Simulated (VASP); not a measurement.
Wanted: the native input for a VASP 6.6.1 run.

- Task: relaxation of cell and atoms
- Functional: PBE
- Potentials or basis: VASP PAW PBE potentials, release 64 (Ga, Se)
- Cutoff: 300 eV
- k mesh: 5 × 5 × 4
- Occupations: gaussian, width 0.03 eV
- Spin: no spin polarisation
- Further INCAR settings: ALGO = Normal; EDIFF = 1e-06; IBRION = 2; EDIFFG = -0.01; NSW = 90; ISIF = 3

The structure of GaSe lies in POSCAR:

```
GaSe
1.0
    1.8870902652      1.0895120726      8.7046986292
   -1.8870902652      1.0895120726      8.7046986292
    0.0000000000     -2.1790241452      8.7046986292
Ga Se
2 2
Direct
    0.9531865600      0.9531865600      0.9531865600
    0.0464604800      0.0464604800      0.0464604800
    0.2423276300      0.2423276300      0.2423276300
    0.4240253300      0.4240253300      0.4240253300
```

Measurements of this composition are mostly on another form, of space group No. 187.

One way to write it, as run:

INCAR

```
SYSTEM = GaSe
ALGO = Normal
EDIFF = 1E-6
EDIFFG = -0.01
ENCUT = 300
GGA = PE
IBRION = 2
ISIF = 3
ISMEAR = 0
LASPH = .TRUE.
LCHARG = .FALSE.
LREAL = .FALSE.
LWAVE = .FALSE.
NELM = 80
NSW = 90
PREC = Accurate
SIGMA = 0.03
```

KPOINTS

```
k-points
0
G
  5 5 4
  0 0 0
```

Potentials or basis: VASP PAW PBE potentials, release 64 (Ga, Se).

Launch:

```sh
$ cat potpaw_PBE.64/Ga/POTCAR potpaw_PBE.64/Se/POTCAR > POTCAR
$ mpirun -np 1 vasp_std > vasp.out
```

It gave:

```yaml
Relaxed_volume: 27.93 Å³/atom
Relaxed_cell: a = 9.092 Å, b = 9.092 Å, c = 9.092 Å, α = 24.29°, β = 24.29°, γ = 24.29°
Space_group_after_relaxing_to_0.05_Å: R3m (No. 160)
Energy_gained_by_relaxing: 8.4 meV/atom
Ionic_steps: 8
Pressure_after_relaxing: 0.0 GPa
Largest_force_after_relaxing: 0.005 eV/Å
Band_gap_on_the_k_mesh: 1.80 eV, indirect (least direct gap 1.94 eV)
```

Caveat: the k mesh is coarse (spacing up to 0.48 Å⁻¹), so the values aren't converged; an odd mesh through Γ misses points on the zone boundary, where band edges often lie.

Wall time 6.6 min on 1 thread of Intel(R) Xeon(R) Platinum 8259CL CPU @ 2.50GHz (Skylake/Cascade Lake) (shared host), peak memory 0.41 GiB.
